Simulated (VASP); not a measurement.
Runs of VASP 6.6.1 on YSb. The structure is cubic, space group Fm-3m (No. 225). The conventional cell has a = 6.190 Å, b = 6.190 Å, c = 6.190 Å, α = 90.00°, β = 90.00°, γ = 90.00°. Sb (site symmetry m-3m) has 6 Y at 3.10 Å as nearest neighbours. Around Y (site symmetry m-3m) lie 6 Sb at 3.10 Å. 

```tsv
task	level	spin	cell	k mesh	cutoff (eV)	smearing	gap on the mesh (eV)	pressure (GPa)	relaxed volume (Å³/atom)
band structure	SCAN	SOC, no magnetisation	as given	6 × 6 × 6	520	fermi-dirac 0.05 eV	-	0.0	-
relaxation of cell and atoms	PBEsol+rVV10	off	relaxed	8 × 8 × 8	600	fermi-dirac 0.05 eV	none	0.0	(a)
relaxation of cell and atoms	RPBE+D3	off	relaxed	8 × 8 × 8	600	fermi-dirac 0.05 eV	none	0.0	29.73
band structure	rSCAN	off	as given	8 × 8 × 8	520	fermi-dirac 0.05 eV	-	0.5	-
band structure	r2SCAN	off	as given	8 × 8 × 8	520	fermi-dirac 0.05 eV	-	0.7	-
band structure	SCAN	off	as given	8 × 8 × 8	520	fermi-dirac 0.05 eV	-	0.0	-
band structure	r2SCAN	SOC, no magnetisation	as given	6 × 6 × 6	520	fermi-dirac 0.05 eV	-	0.7	-
relaxation of cell and atoms	RPBE+D4	off	relaxed	8 × 8 × 8	600	fermi-dirac 0.05 eV	none	0.0	(b)
relaxation of cell and atoms	revPBE+D4	off	relaxed	8 × 8 × 8	600	fermi-dirac 0.05 eV	none	0.0	28.89
single point	PBE	off	as given	8 × 8 × 8	520	gaussian 0.028 eV	none	0.5	-
single point	PBE	off	as given	8 × 8 × 8	520	gaussian 0.012 eV	none	0.5	-
relaxation of cell and atoms	RPBE+D3(BJ)	off	relaxed	8 × 8 × 8	600	fermi-dirac 0.05 eV	none	-0.1	23.16
```

Alike in all rows: potentials or basis VASP PAW PBE potentials, release 64 (Sb, Y_sv).

Task: Estimate the missing entries.

Result: (a) 28.52; (b) 28.77.

Caveats: the PAW data sets were made with another functional, which shifts forces and pressure a little (some runs); pairwise dispersion overbinds metals, which lowers pressure and volume (some runs); spin-orbit coupling is left out, which moves the levels of the heavy elements (some runs); the volume moved by over 15 % at a fixed basis, so the end points are rough (some runs); the volume moved by -22 % from the deposited cell, more than functionals usually miss (some runs).

A k mesh can miss the band edges, and rows without SOC leave out spin-orbit coupling on Sb, Y.

A gap of «none» marks a metal or a gap under the smearing width.

Run times: 12 timed runs behind this (inputs of 2 atoms) needed 25 s to 23 min of wall time each (median 3 min), on one MPI rank of Intel Xeon 6975P-C (Granite Rapids) or Intel Xeon Platinum 8488C (Sapphire Rapids). For example: PBE single point (2 runs), 25 to 36 s each; revPBE+D4 cell relaxation, 1.8 min; rSCAN band structure, 2.5 min; RPBE+D4 cell relaxation, 3.5 min; SCAN band structure, 5.4 min; r2SCAN band structure with spin-orbit coupling, 23 min. Launch command of the longest: `mpirun -np 1 vasp_ncl > vasp.out`. This isn't a like-for-like benchmark. The hosts were shared with other jobs, which can slow a run.
